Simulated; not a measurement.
Crystal: Sb.

```
Sb
1.0
     3.16000    0.00000    0.00000
     0.00000    3.16000    0.00000
     0.00000    0.00000    3.16000
Sb
1
Direct
  0.00000 0.00000 0.00000
```

This isn't the form of Sb at room conditions, which is rhombohedral.

Base run:

| Property | Result |
| --- | --- |
| Program | unnamed code |
| Functional | PBEsol |
| Potentials or basis | all-electron LAPW, scalar-relativistic |
| Cutoff | 184 eV (chosen from the basis error) |
| Basis error allowed | 0.001 eV/atom |
| k mesh | 8 × 8 × 8 |
| Occupations | fermi-dirac, width 0.05 eV |
| Spin | no spin polarisation |

Its results: pressure -4.7 GPa.

Task: The run is repeated on the same cell with these changes: functional from PBEsol to r2SCAN. What comes out?

Result: Pressure -3.3 GPa.

Of two timed runs behind this, the shorter took 2 s of wall time and the longer 6.5 s, on one thread of Intel Xeon 6975P-C (Granite Rapids) or Intel Xeon Platinum 8375C (Ice Lake). The hosts were shared with other jobs. The program was a development build.
